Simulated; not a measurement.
**BP with Mn replacing B: Gradients around a point defect**

Defect: Mn replacing B, neutral cell, 54 atoms; a supercell of BP (zinc blende type, F-43m) built from a COD entry, with the ions relaxed around the defect (PBE).

Space group F-43m (No. 216); a = 13.6140 Å.

```
site  Wyckoff  site symmetry       x       y       z
  Mn       4a           -43m  0.5000  0.0000  0.5000
  B2      48h            ..m  0.6680  0.0004  0.6680
  B5      16e            .3m  0.8334  0.8334  0.6666
  B9      16e            .3m  0.1665  0.6665  0.8335
 B15      24f           2.mm  0.0000  0.6667  0.0000
 P28      16e            .3m  0.5893  0.9108  0.5893
 P29      24g           2.mm  0.7500  0.9168  0.7500
 P33      48h            ..m  0.0832  0.7499  0.9168
 P41      16e            .3m  0.9167  0.5833  0.9167
 P54       4c           -43m  0.2500  0.2500  0.2500
```

One atom of each set is listed; the run and its k-mesh use a cell of 54 atoms with edges of 9.63, 9.63, 9.63 Å.

Level of theory: DFT, PBE, plane waves and PAW, scalar-relativistic, collinear spin, 420 eV cutoff, Γ-centred 3×3×3 k-points, Fermi–Dirac smearing 0.01 eV. Start moments as typed (μB): 4 on each Mn, none on the rest.

Conventions: |V_zz| ≥ |V_yy| ≥ |V_xx|, η = (V_xx − V_yy)/V_zz, C_Q = eQV_zz/h.

Moments used: Q(55Mn) = 330.0 mb; Q(11B) = 40.59 mb. A dash for C_Q marks nuclei without such a moment.

Task: List the sites by distance from the defect with their parameters.

Result: The start moments die out, and the cell ends without spin.

```
site  atoms alike  distance (Å)  V_zz (10²¹ V/m²)     η  C_Q (MHz)
  Mn            1          0.00            <0.005     –         ≈0
 P28            4          2.10             -3.62  0.00          –
  B2           12          3.24             0.038  0.23      0.038
 P33           12          3.76              0.29  0.25          –
 B15            6          4.54            -0.014  0.18     -0.013
 P29            6          4.94             -0.32  0.03          –
  B9            4          5.56             0.023  0.01      0.022
 P41            4          5.90             0.030  0.01          –
```

The nearest sites are listed, then the nearest (where missing) and the farthest of each element: 8 of 10 sites, with |V_zz| up to 0.018 on the others.

In the pure host every site is cubic and has no gradient, so all of these come from the defect and its images; values under about 0.05 can also be noise of the relaxation.

The impurity has 4 P at 2.10 Å.

The defect repeats with the cell of 54 atoms, so it feels its images. P29, B9 and P41 lie about as near to a second image as to the first, so V_zz and η there (zeros too) aren't those beside a lone defect. The centre was started off its lattice site, so that it could distort. With a gap of 0.8 eV on this mesh, small gradients can still move by 0.1 × 10²¹ V/m² or more as the k-mesh gets denser.

Cost: a run of the calculation behind this (54 atoms in its input) took 4.5 min of wall time on 4 threads of Intel Xeon Platinum 8488C (Sapphire Rapids), with a peak memory of 3.7 GiB. The command was `dft run input.yaml --threads 4 --pin off --max-ram 8192MiB --backend cpu --events-out ev --progress --plain --runs-dir out`. The machine was shared with other jobs. The program was a development build.
